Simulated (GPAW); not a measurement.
**Ca3SnO in GPAW: convergence with smearing width (eV)**

Crystal: Ca3SnO.

```
Sn Ca O
1.0
     4.83400    0.00000    0.00000
     0.00000    4.83400    0.00000
     0.00000    0.00000    4.83400
Sn Ca O
1 3 1
Direct
  0.00000 0.00000 0.00000
  0.50000 0.50000 0.00000
  0.50000 0.00000 0.50000
  0.00000 0.50000 0.50000
  0.50000 0.50000 0.50000
```

| Item | Value |
| --- | --- |
| Program | GPAW 26.7.0 |
| Task | convergence study |
| Functional | LDA |
| Potentials or basis | the program's PAW data sets (release 1.2.1) made for this functional |
| Cutoff | 800 eV |
| Basis | pw |
| k mesh | 4 × 4 × 4 |
| Occupations | fermi-dirac, width 0.5 eV |
| Spin | no spin polarisation |

These are the settings of the first run; the series varies smearing width (eV), with any setting tied to it.

Hardware: 1 thread of Arm Neoverse V1 (shared host).

| smearing width (eV) | energy less the tightest run, at zero smearing (meV/atom) | pressure (GPa) | SCF cycles | CPU time (s) | peak memory (GiB) |
| --- | --- | --- | --- | --- | --- |
| 0.5 | 43.46 | -3.48 | 20 | 64 | 0.25 |
| 0.3 | 10.44 | -4.11 | 10 | 36 | 0.25 |
| 0.2 | 1.87 | -4.24 | 10 | 34 | 0.25 |
| 0.15 | 0.11 | -4.26 | 10 | 35 | 0.24 |
| 0.1 | -0.35 | -4.27 | 10 | 35 | 0.25 |
| 0.05 | -0.19 | -4.28 | 10 | 35 | 0.25 |
| 0.025 | -0.08 | -4.29 | 11 | 38 | 0.25 |
| 0.01 | 0.00 | -4.30 | 11 | 37 | 0.25 |

Against the tightest run, the energy stays within 1 meV/atom from 0.15 on; the pressure stays within 0.1 GPa from 0.2 on. Narrower smearing needs a denser k mesh, so at a fixed mesh the narrowest width isn't the most accurate. The tightest run that finished is the yardstick and may itself not be fully converged.
